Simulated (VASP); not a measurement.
Runs of VASP 6.6.1 on ZrSe3. It takes space group P2_1/m (No. 11, monoclinic). Conventional cell: a = 5.351 Å, b = 3.721 Å, c = 9.329 Å, α = 90.00°, β = 97.20°, γ = 90.00°. Zr (site symmetry m) has 8 Se at 2.72 to 2.85 Å as nearest neighbours. Se (site symmetry m) has 4 Zr at 2.74 to 2.85 Å as nearest neighbours. Se (site symmetry m) is surrounded by 1 Se at 2.40 Å and 2 Zr at 2.72 Å. Se (site symmetry m) has 1 Se at 2.40 Å and 2 Zr at 2.75 Å as nearest neighbours. 

```csv
level,potentials or basis,gap on the mesh (eV),pressure (GPa),relaxed volume (Å³/atom)
PBE+D3(BJ),"VASP PAW PBE potentials, release 64 (Zr_sv, Se)",none,0.0,23.03
PBE,"VASP PAW PBE potentials, release 64 (Zr_sv, Se)",0.43,0.0,(a)
LDA,"VASP PAW LDA potentials, release 64 (Zr_sv, Se)",none,0.0,22.18
PBEsol,"VASP PAW PBE potentials, release 64 (Zr_sv, Se)",none,0.0,(b)
```

Alike in all rows: task relaxation of cell and atoms; no spin polarisation; cell relaxed; k mesh 6 × 8 × 4; cutoff (eV) 600; smearing gaussian 0.03 eV.

Problem. Fill in the values left out.

Solution. (a) 26.30; (b) 23.41.

Caveats: this functional lacks dispersion, which binds the layers, so the pressure and a relaxed spacing across them are unreliable (some runs); the PAW data sets were made with another functional, which shifts forces and pressure a little (some runs).

A k mesh can miss the band edges, and the runs leave out spin-orbit coupling on Se, Zr.

A gap of «none» marks a metal or a gap under the smearing width.

Wall time of the runs with 8 atoms in the input: PBE cell relaxation, 4.5 min; PBE+D3(BJ) cell relaxation, 4.8 min; PBEsol cell relaxation, 8.1 min; LDA cell relaxation, 60 min. They ran on 4 MPI ranks of various Intel Xeon processors. Launch command: `mpirun -np 4 vasp_std > vasp.out`. The times give a sense of scale, and aren't a controlled comparison. The hosts were shared, so the times are rough.
